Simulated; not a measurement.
Two-dimensional strain map in TlF

These are results of DFT r2SCAN, scalar-relativistic, plane waves, PAW, not measurements. Settings: plane waves to 500 eV, k-mesh 10×10×10 (Γ-centred), Gaussian smearing 0.05 eV. Spin–orbit coupling is left out, which can shift energies with elements as heavy as these. No spin polarisation. Energies are free energies at this smearing, counted from the undisturbed cell; pressure is positive in compression.

The undisturbed cell (as given, not relaxed at this level; it stands at 1.2 GPa, and it needn't be the usual structure):

```
Tl F
1.0
    -1.88550    1.88550    3.05750
     1.88550   -1.88550    3.05750
     1.88550    1.88550   -3.05750
Tl F
1 1
Direct
  0.00000 0.00000 0.00000
  0.50000 0.50000 0.00000
```

The cell is strained by p along both x and y and by q along z, fractional coordinates fixed. Points are written (p, q).

Energy above the undisturbed cell in meV/atom (a dash: not computed):

```csv
p \ q,-0.030,-0.015,0.000,0.015,0.030
-0.030,?,?,42.1,44.5,47.6
-0.015,?,13.1,16.0,?,23.7
0.000,-7.2,-4.0,0.0,4.7,9.8
0.015,-17.0,-12.6,-7.4,-1.7,4.5
0.030,-19.7,-14.1,-7.7,-0.9,6.2
```

(1) Fill in the withheld energies.

## Answers

(1) (-0.030, -0.030): 40.0; (-0.030, -0.015): 40.5; (-0.015, -0.030): 11.3; (-0.015, 0.015): 19.5.

Run times: 24 of the runs behind this (r2SCAN single point; inputs of 2 atoms) took 7.9 to 10 s of wall time each (median 8.2 s), on one thread of Arm Neoverse V1. Launch command: `dft run input.yaml --threads 1 --pin off --max-ram 2560MiB --backend cpu --events-out ev --progress --plain --runs-dir out`. The hosts were shared, so the times are rough. The program was a development build.
